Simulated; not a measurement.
# Structure relaxation of MgAl2H8

These are results of DFT PBE, scalar-relativistic, plane waves, PAW, not measurements.

The start is a database structure of MgAl2H8, space group P-3m1 (No. 164).

Input of the last, converged step (default PAW datasets):

```yaml
crystal:
  lattice:
    - [5.2327285377, 0.0, 0.0]
    - [-2.6163642689, 4.5316758448, 0.0]
    - [0.0, 0.0, 6.042504]
  atoms:
    - { symbol: Mg, position: [0.0, 0.0, 0.0] }
    - { symbol: Al, position: [0.33333333, 0.66666667, 0.705759] }
    - { symbol: Al, position: [0.66666667, 0.33333333, 0.294241] }
    - { symbol: H, position: [0.832443, 0.167557, 0.189923] }
    - { symbol: H, position: [0.832443, 0.664886, 0.189923] }
    - { symbol: H, position: [0.335114, 0.167557, 0.189923] }
    - { symbol: H, position: [0.33333333, 0.66666667, 0.440432] }
    - { symbol: H, position: [0.66666667, 0.33333333, 0.559568] }
    - { symbol: H, position: [0.167557, 0.832443, 0.810077] }
    - { symbol: H, position: [0.167557, 0.335114, 0.810077] }
    - { symbol: H, position: [0.664886, 0.832443, 0.810077] }
basis:
  ecutwfc: 420
kpoints:
  mp_grid: { grid: [6, 6, 4] }
hamiltonian:
  xc: pbe
scf:
  occupations: { method: gaussian, width: 0.02 }
output:
  forces: true
  stress: true
  eigenvalues: true
relax:
  adjacent_minimum: "off"
  f_tol: 0.01
  max_steps: 80
  cell: { stress_tol: 0.05 }
```

Launched as:

```bash
dft run input.yaml --threads 1 --pin off --max-ram 2560MiB --backend cpu --events-out ev --progress --plain --runs-dir out
```

The run took 20 s on 1 thread of Arm Neoverse V1, with other jobs on the host, peak memory 0.38 GiB.

End of the output:

```
SCF converged after 4 iterations
Free energy (F): -3126.039496 eV
Harris-Foulkes:  -3126.039496 eV  (|F-HF|=4.85e-10)
Internal energy: -3126.039496 eV  (E = F + TS)
E sigma→0 (E₀):  -3126.039496 eV
Fermi energy:    0.579202 eV
--- Per-component energies (eV) ---
  E_band       = -458.609690
  E_kinetic    = 229.907007
  E_local      = -2270.508246  (includes V_loc(G=0)·N_el)
  E_nonlocal   = 128.407113
  E_hartree    = 840.372865
  E_xc         = -178.976182
  E_vxc        = -185.850023  (∫ρ·V_xc dr)
  E_paw        = -1231.912691  (= ΣΔE_a)
  E_vpaw       = -41.301272  (= ΣTr[D̂ρ^β])
  E_aug_tail   = -0.010038  (compensation charges beyond the density's cutoff)
  E_ewald      = -643.319324
  E_smearing   =  0.000000  (= −TS)
  E_closure    = 0.000000  (closes the sum)
  Σ components = -3126.039496   (vs F -3126.039496, Δ=0.00e0)
--- Forces (eV/Å), atoms counted from 1 ---
  atom   1  Mg     0.00000000     0.00000000     0.00000000
  atom   2  Al     0.00000000     0.00000000     0.00432746
  atom   3  Al     0.00000000     0.00000000    -0.00432746
  atom   4  H      0.00192762    -0.00111291    -0.00088307
  atom   5  H      0.00000000     0.00222583    -0.00088307
  atom   6  H     -0.00192762    -0.00111291    -0.00088307
  atom   7  H      0.00000000     0.00000000     0.00142155
  atom   8  H      0.00000000     0.00000000    -0.00142155
  atom   9  H     -0.00192762     0.00111291     0.00088307
  atom  10  H      0.00000000    -0.00222583     0.00088307
  atom  11  H      0.00192762     0.00111291     0.00088307
  max |Σ_I F_I| component: 2.82e-18 eV/Å
--- Stress (GPa, compression-positive) ---
       -0.003446       0.000000       0.000000
        0.000000      -0.003446       0.000000
        0.000000       0.000000      -0.002097
  P = ⅓ Tr σ = -0.0030 GPa (-0.030 kbar)
--- Relaxed structure (3 steps of the walk, 3 accepted, 1 SCFs on fresh bases) ---
  F+E_penalty+E_count = -3126.03949597 eV   max|allowed force component| = 4.327e-3 eV/Å   (the final SCF, on the basis selected at the relaxed cell)
  cell:  # Å, volume = 144.2607 Å³
    - [5.245675, 0.000000, 0.000000]
    - [-2.622838, 4.542888, 0.000000]
    - [0.000000, 0.000000, 6.053610]
  atoms:
    - { symbol: Mg, position: [0.000000, 0.000000, 0.000000] }
    - { symbol: Al, position: [0.333333, 0.666667, 0.706098] }
    - { symbol: Al, position: [0.666667, 0.333333, 0.293902] }
    - { symbol: H, position: [0.831893, 0.168107, 0.188591] }
    - { symbol: H, position: [0.831893, 0.663785, 0.188591] }
    - { symbol: H, position: [0.336215, 0.168107, 0.188591] }
    - { symbol: H, position: [0.333333, 0.666667, 0.441112] }
    - { symbol: H, position: [0.666667, 0.333333, 0.558888] }
    - { symbol: H, position: [0.168107, 0.831893, 0.811409] }
    - { symbol: H, position: [0.168107, 0.336215, 0.811409] }
    - { symbol: H, position: [0.663785, 0.831893, 0.811409] }
```

Total energies depend on the potentials used, so only differences within one code and one set of settings carry meaning.

The result has space group P-3m1 (No. 164). Mg is coordinated by 6 H at 1.91 Å; Al has 4 H at 1.60–1.63 Å; H on Wyckoff site i (6 atoms of the primitive cell) has 1 Al at 1.63 Å and 1 Mg at 1.91 Å; H on Wyckoff site d (2 atoms of the primitive cell) has 1 Al at 1.60 Å.

Against the elements it lies at -0.023 eV/atom. Formation energies are uncorrected and refer to the elements' standard structures at the same level (H₂ as a molecule).

No dispersion correction is applied, so the spacing between layers, chains or molecules is poorly fixed, and with it the volume and density.

A structure relaxed within its symmetry needn't be a true minimum.